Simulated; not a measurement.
Crystal: CdTe.

```
CELL_PARAMETERS angstrom
4.63327 0.00000 0.00000
-2.31663 4.01253 0.00000
0.00000 0.00000 7.60243
ATOMIC_POSITIONS crystal
Te 0.66667 0.33333 0.87464
Te 0.33333 0.66667 0.37464
Cd 0.66667 0.33333 0.50036
Cd 0.33333 0.66667 0.00036
```

Measurements of this composition are mostly on another form, of space group No. 216.

```yaml
Program: an electronic-structure code
Task: relaxation of cell and atoms
Functional: PBEsol
Potentials_or_basis: all-electron LAPW, scalar-relativistic
Basis_error_allowed: 0.002 eV/atom
k_mesh: 7 × 7 × 4
Occupations: fermi-dirac, width 0.05 eV
Spin: no spin polarisation
```

At the start: volume 35.33 Å³/atom.

**Question.** How do energy, volume and symmetry change on relaxing?

**Answer.** Over 4 steps the energy falls by 4.6 meV/atom and the volume is 34.23 Å³/atom (-3.1 %); space group P6_3mc (No. 186, to 0.05 Å).

The path:
| step | energy change (eV) | largest force (eV/Å) | volume (Å³) |
| --- | --- | --- | --- |
| 1 | 0.0000 | 0.0057 | 141.34 |
| 2 | -0.0132 | 0.0056 | 134.41 |
| 3 | -0.0185 | 0.0002 | 136.91 |
| 4 | -0.0185 | 0.0002 | 136.91 |

Final structure:
```
Te Cd
1.0
     4.58541    0.00000    0.00000
    -2.29270    3.97108    0.00000
     0.00000    0.00000    7.51854
Te Cd
2 2
Direct
  0.66667 0.33333 0.87473
  0.33333 0.66667 0.37473
  0.66667 0.33333 0.50027
  0.33333 0.66667 0.00027
```

Cost: the PBEsol cell relaxation behind this (4 atoms in its input) needed 80 s of wall time on 2 threads of Arm Neoverse V2, with a peak memory of 0.51 GiB. Launch command: `dft run input.yaml --threads 2 --pin off --max-ram 8192MiB --backend cpu --events-out ev --progress --plain --runs-dir out`. The host was shared, so the time is rough. The program was a development build.
